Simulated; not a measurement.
Geometry optimisation: input, command and trajectory.

```yaml
crystal:
  lattice:
    - [2.4409589161, -4.1990539246, 0.0015099042]
    - [2.4409589161, 4.1990539246, 0.0015099042]
    - [-1.6407290119, 0.0, 4.9317520236]
  atoms:
    - { symbol: W, position: [0.0056537833, 0.6692695783, 0.0084204098] }
    - { symbol: W, position: [0.3234483716, 0.3234483716, 0.9837360525] }
    - { symbol: W, position: [0.6692695783, 0.0056537833, 0.0084204098] }
    - { symbol: W, position: [0.5081877821, 0.5081877821, 0.5234920819] }
    - { symbol: "N", position: [0.9102825823, 0.9102825823, 0.746479633] }
    - { symbol: "N", position: [0.2481208693, 0.5877389414, 0.7443437159] }
    - { symbol: "N", position: [0.5877389414, 0.2481208693, 0.7443437159] }
    - { symbol: "N", position: [0.4205191686, 0.739336091, 0.2535173728] }
    - { symbol: "N", position: [0.0947798322, 0.0947798322, 0.2557292155] }
    - { symbol: "N", position: [0.739336091, 0.4205191686, 0.2535173728] }
basis:
  ecutwfc: 420
kpoints:
  mp_grid: { grid: [8, 8, 8] }
hamiltonian:
  xc: pbesol
scf:
  occupations: { method: gaussian, width: 0.1 }
output:
  forces: true
  stress: true
  eigenvalues: true
relax:
  adjacent_minimum: "off"
  f_tol: 0.01
  max_steps: 30
  cell: { stress_tol: 0.1, fix: [volume] }
```

```bash
dft run input.yaml --threads 2 --pin off --max-ram 5120MiB --backend cpu --events-out ev --progress --plain --runs-dir out
```

Method: DFT PBEsol, scalar-relativistic, plane waves, PAW.

The volume is held at 0.94 times that of the relaxed cell.

Of 6 frames 5 are shown, positions in Å and forces in eV/Å; the SCF threshold varies from step to step. Steps run on the plane waves of an earlier cell, with a Pulay correction in the pressure. The basis is chosen afresh for the last frame, the zero of the energies, and at times for earlier ones too; energy and pressure can step there, also at an unchanged geometry. Where two frames share a geometry here, they differ by under 2 meV/atom and 0.3 GPa.

```xyz
10
Lattice="2.4410 -4.1991 0.0015 2.4410 4.1991 0.0015 -1.6407 0.0000 4.9318" Properties=species:S:1:pos:R:3:forces:R:3 pbc="T T T" step=1 free_energy_over_end_meV_per_atom=2.69 pressure_GPa=22.70
W     1.6336    2.7866    0.0425   -0.0100   -0.0016    0.0411
W    -0.0350    0.0000    4.8525   -0.0088    0.0000   -0.1088
W     1.6336   -2.7866    0.0425   -0.0100    0.0016    0.0411
W     1.6220    0.0000    2.5833   -0.0245    0.0000   -0.1206
N     3.2192    0.0000    3.6842    0.3174    0.0000   -0.3121
N     0.8190    1.4261    3.6722   -0.1430    0.3367   -0.3236
N     0.8190   -1.4261    3.6722   -0.1430   -0.3367   -0.3236
N     2.4152    1.3387    1.2520    0.1193    0.1824    0.3678
N     0.0431    0.0000    1.2615   -0.2167    0.0000    0.3713
N     2.4152   -1.3387    1.2520    0.1193   -0.1824    0.3678
10
Lattice="2.4446 -4.2007 0.0014 2.4446 4.2007 0.0014 -1.6433 0.0000 4.9227" Properties=species:S:1:pos:R:3:forces:R:3 pbc="T T T" step=2 free_energy_over_end_meV_per_atom=0.21 pressure_GPa=20.00
W     1.6327    2.7917    0.0403    0.1144   -0.1595    0.0767
W    -0.0295    0.0000    4.8470   -0.1923    0.0000   -0.1929
W     1.6327   -2.7917    0.0403    0.1144    0.1595    0.0767
W     1.6251    0.0000    2.5788   -0.0411    0.0000    0.0866
N     3.2390    0.0000    3.6632    0.0593    0.0000   -0.0078
N     0.8126    1.4395    3.6504   -0.0340    0.0460    0.0198
N     0.8126   -1.4395    3.6504   -0.0340   -0.0460    0.0198
N     2.4235    1.3525    1.2648    0.0270   -0.0119   -0.0265
N     0.0339    0.0000    1.2732   -0.0406    0.0000   -0.0263
N     2.4235   -1.3525    1.2648    0.0270    0.0119   -0.0265
10
Lattice="2.4428 -4.2039 0.0023 2.4428 4.2039 0.0023 -1.6403 0.0000 4.9218" Properties=species:S:1:pos:R:3:forces:R:3 pbc="T T T" step=3 free_energy_over_end_meV_per_atom=0.01 pressure_GPa=19.93
W     1.6350    2.7905    0.0429   -0.0225    0.0340    0.0216
W    -0.0315    0.0000    4.8424    0.0236    0.0000    0.0112
W     1.6350   -2.7905    0.0429   -0.0225   -0.0340    0.0216
W     1.6224    0.0000    2.5807    0.0004    0.0000    0.0237
N     3.2376    0.0000    3.6626    0.0171    0.0000    0.0036
N     0.8137    1.4426    3.6508   -0.0016    0.0004    0.0016
N     0.8137   -1.4426    3.6508   -0.0016   -0.0004    0.0016
N     2.4232    1.3500    1.2653    0.0052    0.0114   -0.0311
N     0.0314    0.0000    1.2738   -0.0029    0.0000   -0.0226
N     2.4232   -1.3500    1.2653    0.0052   -0.0114   -0.0311
10
Lattice="2.4440 -4.2027 0.0021 2.4440 4.2027 0.0021 -1.6415 0.0000 4.9210" Properties=species:S:1:pos:R:3:forces:R:3 pbc="T T T" step=4 free_energy_over_end_meV_per_atom=0.00 pressure_GPa=19.95
W     1.6351    2.7904    0.0431   -0.0016    0.0034    0.0044
W    -0.0318    0.0000    4.8414    0.0052    0.0000    0.0002
W     1.6351   -2.7904    0.0431   -0.0016   -0.0034    0.0044
W     1.6232    0.0000    2.5805   -0.0012    0.0000    0.0180
N     3.2392    0.0000    3.6617    0.0024    0.0000   -0.0024
N     0.8136    1.4425    3.6502   -0.0007   -0.0012   -0.0049
N     0.8136   -1.4425    3.6502   -0.0007    0.0012   -0.0049
N     2.4243    1.3500    1.2642    0.0003    0.0022   -0.0058
N     0.0320    0.0000    1.2732   -0.0024    0.0000   -0.0032
N     2.4243   -1.3500    1.2642    0.0003   -0.0022   -0.0058
10
Lattice="2.4439 -4.2030 0.0021 2.4439 4.2030 0.0021 -1.6415 0.0000 4.9209" Properties=species:S:1:pos:R:3:forces:R:3 pbc="T T T" step=6 free_energy_over_end_meV_per_atom=0.00 pressure_GPa=19.94
W     1.6350    2.7907    0.0431    0.0007   -0.0013    0.0005
W    -0.0317    0.0000    4.8413   -0.0011    0.0000    0.0014
W     1.6350   -2.7907    0.0431    0.0007    0.0013    0.0005
W     1.6231    0.0000    2.5807   -0.0005    0.0000    0.0084
N     3.2393    0.0000    3.6616   -0.0005    0.0000   -0.0022
N     0.8134    1.4427    3.6500    0.0004   -0.0011   -0.0025
N     0.8134   -1.4427    3.6500    0.0004    0.0011   -0.0025
N     2.4241    1.3501    1.2641    0.0002    0.0001   -0.0013
N     0.0319    0.0000    1.2731   -0.0006    0.0000   -0.0009
N     2.4241   -1.3501    1.2641    0.0002   -0.0001   -0.0013
```

It took 3.6 min on 2 threads of Arm Neoverse V2 (shared host), peak memory 0.81 GiB.

Spin–orbit coupling is left out, which can shift energies with elements as heavy as these.